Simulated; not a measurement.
# NbB2: the effect of functional

Crystal: NbB2.

```xyz
3
Lattice="3.0653 0.0000 0.0000 -1.5326 2.6546 0.0000 0.0000 0.0000 3.2838" Properties=species:S:1:pos:R:3 pbc="T T T"
Nb    0.0000    0.0000    0.0000
B     1.5326    0.8849    1.6419
B     0.0000    1.7697    1.6419
```

The cell isn't the ideal one: volume scaled by 0.98.

Alike in all runs:

| Quantity | Value |
| --- | --- |
| Program | unnamed code |
| Task | single point |
| Potentials or basis | all-electron LAPW, scalar-relativistic |
| Basis error allowed | 0.002 eV/atom |
| k mesh | 10 × 10 × 8 |
| Occupations | fermi-dirac, width 0.05 eV |
| Spin | no spin polarisation |

| functional | cutoff | pressure (GPa) |
| --- | --- | --- |
| LDA | 278 eV (chosen from the basis error) | 1.1 |
| PBEsol | 275 eV (chosen from the basis error) | ? |
| r2SCAN | 274 eV (chosen from the basis error) | 11.4 |

What does the run with functional PBEsol give?

Pressure 6.8 GPa.

Run times: 3 timed runs behind this (inputs of 3 atoms) took 5.5 to 6.5 s of wall time each, on 2 threads of Arm Neoverse V1 or Arm Neoverse V2. The hosts were shared with other jobs. The program was a development build.
